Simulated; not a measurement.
The system is SiO2.

```xyz
9
Lattice="4.9150 0.0000 0.0000 -2.4575 4.2565 0.0000 0.0000 0.0000 5.4313" Properties=species:S:1:pos:R:3 pbc="T T T"
Si    2.3047    0.0000    1.8104
Si   -1.1523    1.9959    3.6209
Si    1.3051    2.2606    0.0000
O     2.7648    2.4969    4.7892
O     3.2374    0.6137    2.9788
O     1.3702    1.1459    1.1683
O    -1.0873    3.1105    2.4525
O     0.7800    3.6428    0.6421
O     0.3073    1.7596    4.2630
```

The cell comes from a database or a generator and needn't be the stable form of this composition.

Base run:

| Item | Value |
| --- | --- |
| Program | unnamed code |
| Functional | PBE |
| Potentials or basis | built-in PAW |
| Cutoff | 420 eV (not typed: the program's choice for these potentials) |
| k mesh | 6 × 6 × 5 |
| Occupations | fermi-dirac, width 0.05 eV |
| Spin | no spin polarisation |

Its results: band gap on the k mesh 5.95 eV, indirect (least direct gap 6.25 eV); pressure 5.5 GPa; largest force 0.285 eV/Å.

Q: The run is repeated on the same cell with these changes: functional from PBE to LDA. What comes out?

A: Band gap on the k mesh 5.71 eV, indirect (least direct gap 6.02 eV); pressure -2.0 GPa; largest force 0.060 eV/Å.

LDA binds more tightly than PBE, so the same cell stands under less pressure.

Caveats: the PAW data sets come from PBE, with cores solved anew for the run's functional, which leaves a small shift of forces and pressure (some runs).

Wall time of the runs with 9 atoms in the input: LDA band structure, 18 s on 4 threads of Arm Neoverse V2; PBE band structure, 22 s on 4 threads of Intel Xeon at 2.5 GHz (Skylake/Cascade Lake). The times give a sense of scale, and aren't a controlled comparison. The hosts were shared with other jobs. The program was a development build.
